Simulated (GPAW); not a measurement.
# Cu3Ge (P-6m2) in GPAW: equation of state with LDA

Aim: the equation of state of Cu3Ge with LDA.

Everything below comes from runs of GPAW 26.7.0. Logs are shortened: lines on timing, memory, paths and dates and some standing lists are left out, and cuts for length are marked. The log counts tension as positive stress, the text compression.

**1. The crystal as given**

Symmetry: P-6m2, No. 187, hexagonal system. Conventional cell: a = 2.728 Å, b = 2.728 Å, c = 8.269 Å, α = 90.00°, β = 90.00°, γ = 120.00°. Around Ge (site symmetry -6m2) lie 6 Cu at 2.65 Å and 6 Ge at 2.73 Å. Cu (site symmetry 3m) has 9 Cu at 2.55 to 2.73 Å and 3 Ge at 2.65 Å as nearest neighbours. Cu (site symmetry -6m2) has 12 Cu at 2.55 to 2.73 Å as nearest neighbours.

The cell comes from a database or a generator and needn't be the stable form of this composition.

**2. Equation of state, LDA**

File run.py:

```python
from ase import Atoms
from ase.eos import EquationOfState
from ase.io import Trajectory
from ase.units import GPa
from gpaw import GPAW, PW

atoms = Atoms(['Ge', 'Cu', 'Cu', 'Cu'],
              cell=[[2.7283738311, 0.0, 0.0],
                    [-1.3641869156, 2.3628410488, 0.0],
                    [0.0, 0.0, 8.269485]],
              scaled_positions=[[0.0, 0.0, 0.0],
                                [0.6666666667, 0.3333333333, 0.257692],
                                [0.6666666667, 0.3333333333, 0.742308],
                                [0.0, 0.0, 0.5]],
              pbc=True)

traj = Trajectory('eos.traj', 'w')
volumes, energies = [], []
for x in [0.94, 0.96, 0.98, 1.0, 1.02, 1.04, 1.06]:
    a = atoms.copy()
    a.set_cell(atoms.cell * x**(1 / 3), scale_atoms=True)
    calc = GPAW(mode=PW(600),
                xc='LDA',
                kpts={'size': (9, 9, 3), 'gamma': True},
                occupations={'name': 'fermi-dirac', 'width': 0.05},
                nbands=36,
                convergence={'density': 1e-05, 'energy': 1e-05},
                maxiter=150,
                txt=f'eos-{x:.2f}.txt')
    a.calc = calc
    energies.append(a.get_potential_energy(force_consistent=True))
    volumes.append(a.get_volume())
    p = -a.get_stress()[:3].mean() / GPa
    calc.write(f'eos-{x:.2f}.gpw')
    traj.write(a)
    print(f'{x:.2f} {volumes[-1]:10.4f} A^3 {energies[-1]:14.6f} eV {p:9.3f} GPa', flush=True)

v0, e0, B = EquationOfState(volumes, energies, eos='birchmurnaghan').fit()
print(f'V0 = {v0:.4f} A^3, E0 = {e0:.6f} eV, B0 = {B / GPa:.2f} GPa')
```

Potentials or basis: the program's PAW data sets (release 1.2.1) made for this functional, pw.

Launch:

```console
> OMP_NUM_THREADS=1 python run.py
```

The program printed:

```text
__  _  _
 | _ |_)|_||  |
 |__||  | ||/\| - 26.7.0

Input parameters:
  mode=PW(ecut=600.0),
  convergence={'density': 1e-05, 'energy': 1e-05},
  kpts=MonkhorstPack(size=(9, 9, 3), gamma=True),
  maxiter=150,
  nbands=36,
  occupations=Occupations(name='fermi-dirac', width=0.05),
  xc=XC(name='LDA')

Diagonalizing LCAO Hamiltonian
Converting LCAO to pw mode

           Cu

       Cu

           Cu

       Ge

Atoms  # Å, Bohr magnetons
|   | symbol |        x |        y |        z |    initial magnetic moments |
|---|--------|----------|----------|----------|-----------------------------|
| 0 |     Ge | 0.000000 | 0.000000 | 0.000000 | ( 0.0000,  0.0000,  0.0000) |
| 1 |     Cu | 1.336339 | 0.771535 | 2.087479 | ( 0.0000,  0.0000,  0.0000) |
| 2 |     Cu | 1.336339 | 0.771535 | 6.013194 | ( 0.0000,  0.0000,  0.0000) |
| 3 |     Cu | 0.000000 | 0.000000 | 4.050336 | ( 0.0000,  0.0000,  0.0000) |

Unit cell  # Å
| periodic |         x |        y |        z |  lengths |     angles |
|----------|-----------|----------|----------|----------|------------|
|      yes |  2.672677 | 0.000000 | 0.000000 | 2.672677 |  90.000000 |
|      yes | -1.336339 | 2.314606 | 0.000000 | 2.672677 |  90.000000 |
|      yes |  0.000000 | 0.000000 | 8.100673 | 8.100673 | 120.000000 |

Number of symmetries: 12
Symmetry operations  # r_c * U_cc + t_c -> r_c
|    | kind |            matrix            |
|----|------|------------------------------|
|  0 |  σ   |  1, 1, 0,  0,-1, 0,  0, 0, 1 |
|  1 |  C2  |  1, 1, 0,  0,-1, 0,  0, 0,-1 |
|  2 |  E   |  1, 0, 0,  0, 1, 0,  0, 0, 1 |
|  3 |  σ   |  1, 0, 0,  0, 1, 0,  0, 0,-1 |
|  4 |  C3  |  0, 1, 0, -1,-1, 0,  0, 0, 1 |
|  5 |  S3  |  0, 1, 0, -1,-1, 0,  0, 0,-1 |
|  6 |  σ   |  0,-1, 0, -1, 0, 0,  0, 0, 1 |
|  7 |  C2  |  0,-1, 0, -1, 0, 0,  0, 0,-1 |
|  8 |  σ   | -1, 0, 0,  1, 1, 0,  0, 0, 1 |
|  9 |  C2  | -1, 0, 0,  1, 1, 0,  0, 0,-1 |
| 10 |  C3  | -1,-1, 0,  1, 0, 0,  0, 0, 1 |
| 11 |  S3  | -1,-1, 0,  1, 0, 0,  0, 0,-1 |

BZ-sampling:
  Number of BZ points: 243
  Number of IBZ points: 24

  Monkhorst-Pack size: [9, 9, 3]
  Monkhorst-Pack shift: [0, 0, 0]

K-points  # in reciprocal-cell coordinates
|     |                                coordinates |     weight |
|-----|--------------------------------------------|------------|
|   0 | (  0.00000000,   0.00000000,   0.00000000) | 0.00411523 |
|   1 | (  0.00000000,   0.00000000,   0.33333333) | 0.00823045 |
|   2 | (  0.11111111,   0.00000000,   0.00000000) | 0.02469136 |
|   3 | (  0.11111111,   0.00000000,   0.33333333) | 0.04938272 |
|   4 | (  0.22222222,  -0.11111111,   0.00000000) | 0.02469136 |
|   5 | (  0.22222222,  -0.11111111,   0.33333333) | 0.04938272 |
|   6 | (  0.22222222,   0.00000000,   0.00000000) | 0.02469136 |
|   7 | (  0.22222222,   0.00000000,   0.33333333) | 0.04938272 |
|   8 | (  0.33333333,  -0.11111111,   0.00000000) | 0.04938272 |
|   9 | (  0.33333333,  -0.11111111,   0.33333333) | 0.09876543 |
| ... |                                            |            |
|  23 | (  0.44444444,   0.44444444,   0.33333333) | 0.04938272 |

Plane wave coefficients: 1725
Cutoff: 600.0 eV

Spin-components: 1 (collinear spins)
Bands:           36
Projectors:      23
Spin-degeneracy: 2
Datatype:        complex128

Parallelization:
  kpt:    1
  domain: 1
  band:   1

Density:
  Valence electrons: 37.0
  Components: 1
  Grid points: [16 16 48]
  Charge: 0.0  # |e|

Potential:
  Grid points: [16 16 48]

species:
  Ge:
    name:    Germanium
    Z:       32.0
    valence: 4
    core:    28
    charge:  0.0  # [|e|]
    compensation charges:
      type: gauss
      rc: 0.32  # [Å]
      lmax: 2
    cutoffs:
      filter: 1.77  # [Å]
      core: 3.42  # [Å]
    projectors
    | kind |    occ | energy [eV] | rcut [Å] |
    |------|--------|-------------|----------|
    |   4s |  2.000 |     -11.940 |    1.005 |
    |   4p |  2.000 |      -4.047 |    1.005 |
    |    s |        |      15.272 |    1.005 |
    |    p |        |      23.164 |    1.005 |
    |    d |        |       0.000 |    1.005 |

    Using partial waves for Ge as LCAO basis

  Cu:
    name:    Copper
    Z:       29.0
    valence: 11
    core:    18
    charge:  0.0  # [|e|]
    compensation charges:
      type: gauss
      rc: 0.33  # [Å]
      lmax: 2
    cutoffs:
      filter: 2.06  # [Å]
      core: 2.43  # [Å]
    projectors
    | kind |    occ | energy [eV] | rcut [Å] |
    |------|--------|-------------|----------|
    |   4s |  1.000 |      -4.857 |    1.164 |
    |   4p |  0.000 |      -0.783 |    1.164 |
    |   3d | 10.000 |      -5.324 |    1.058 |
    |    s |        |      22.354 |    1.164 |
    |    p |        |      26.429 |    1.164 |
    |    d |        |      21.887 |    1.058 |

    Using partial waves for Cu as LCAO basis

Reference energy: -191871.108857  # eV

eigensolver:
  PPCG
  Converge bands: occupied
  niter=2

density mixing:
  MSR1-Mixer
  Pratt-step length: 0.05
  Maximum mixing coefficient: 0.75
  Old densities: 10
  SVD Regularization: 0.005
  Good broyden scale: 1.0
  Trust region scale: 1.0
  Backstep threshold: 4.0
  History deletion threshold: 6.0
  Fourier metric: weight=20.0, sigma=0.015

occupation numbers:
  Fermi-Dirac:
    width: 0.0500  # eV

poisson solver:
  ecut: 4800.0  # eV

xc functional:
  name: None

convergence criteria:
- Maximum integral of absolute [dens]ity change: 1e-05 electrons / valence electron
- Maximum [total energy] change in last 3 cyles: 1e-05 eV / valence electron
- Maximum integral of absolute [eigenst]ate change: 4e-08 eV^2 / valence electron
maximum number of iterations: 150

SCF iterations
|iter     | |      energy | eigst |  dens |
|---------|-|-------------|-------|-------|
|iter:   1| |  -21.988791 | +0.43 |       |
|iter:   2| |  -20.410449 | -1.80 | -0.88 |
|iter:   3| |  -18.995800 | -1.21 | -1.01 |
|iter:   4| |  -18.616086 | -2.03 | -1.42 |
|iter:   5| |  -18.572984 | -3.48 | -1.73 |
|iter:   6| |  -18.533587 | -3.47 | -1.89 |
|iter:   7| |  -18.525075 | -4.38 | -2.22 |
|iter:   8| |  -18.523370 | -4.65 | -2.63 |
|iter:   9| |  -18.523329 | -5.20 | -3.09 |
|iter:  10| |  -18.523290c| -6.49 | -3.67 |
|iter:  11| |  -18.523276c| -6.97 | -4.05 |
|iter:  12| |  -18.523277c| -8.22c| -4.63 |
|iter:  13| |  -18.523277c| -7.50c| -5.02c|

Converged in 13 steps
Energy contributions relative to reference atoms: (reference = -191871.108857)

Energy contributions:
  Kinetic:         -14.470531
  Coulomb:          10.528358
  Zero:              0.013971
  External:          0.000000
  Xc:              -14.585365
  Entropy:          -0.019419
  Spinorbit:         0.000000
  ----------------------------
  Free energy:     -18.532986
  Extrapolated:    -18.523277

dipole moment: (-3.665544, -14.764889, -26.590354)  # |e|*Ang

Fermi level: 8.767
Eigenvalues  # (at kpt = [0.000, 0.000, 0.000])
| band index |      eig [eV] | occ [0-2] |
|------------|---------------|-----------|
|          0 |        -5.340 |     2.000 |
|        ... |               |           |
|         11 |         5.875 |     2.000 |
|         12 |         5.987 |     2.000 |
|         13 |         5.987 |     2.000 |
|         14 |         6.445 |     2.000 |
|         15 |         6.445 |     2.000 |
|         16 |         6.802 |     2.000 |
[... 8 lines left out ...]
|         25 |        24.262 |     0.000 |
|         26 |        25.996 |     0.000 |
|        ... |               |           |
|         35 |        30.348 |     0.000 |

No gap
No difference between direct/indirect transitions

Stress tensor  # eV/Ang^3
|        x |        y |        z |
|----------|----------|----------|
| 0.008942 | 0.000000 | 0.000000 |
| 0.000000 | 0.008942 | 0.000000 |
| 0.000000 | 0.000000 | 0.017973 |

# Writing to eos-0.94.gpw (mode='')
```

Wall time 3.5 min (1 thread of AMD EPYC 7R43 (Zen 3), shared host); peak memory 0.31 GiB.

What came out:

```yaml
Equilibrium_volume: "12.38 Å³/atom (rough: see the caveat)"
Bulk_modulus_at_fixed_shape_and_positions: 148 GPa (rough)
```

Energy against volume, from the lowest point:
```csv
volume (Å³/atom),energy (meV/atom)
12.528,0.00
12.795,5.18
13.061,14.62
13.328,27.72
13.594,43.97
13.861,62.95
14.127,84.30
```

Caveat: with these Cu and Au data sets, volumes or pressures lay over 1.5 % or 2 GPa off other programs in two to four cells of ten; the minimum lies near or beyond the end of the volumes run; the cell was scaled at fixed shape and fractional positions, which overstates the stiffness of a crystal with free parameters, most of all of layers and chains.
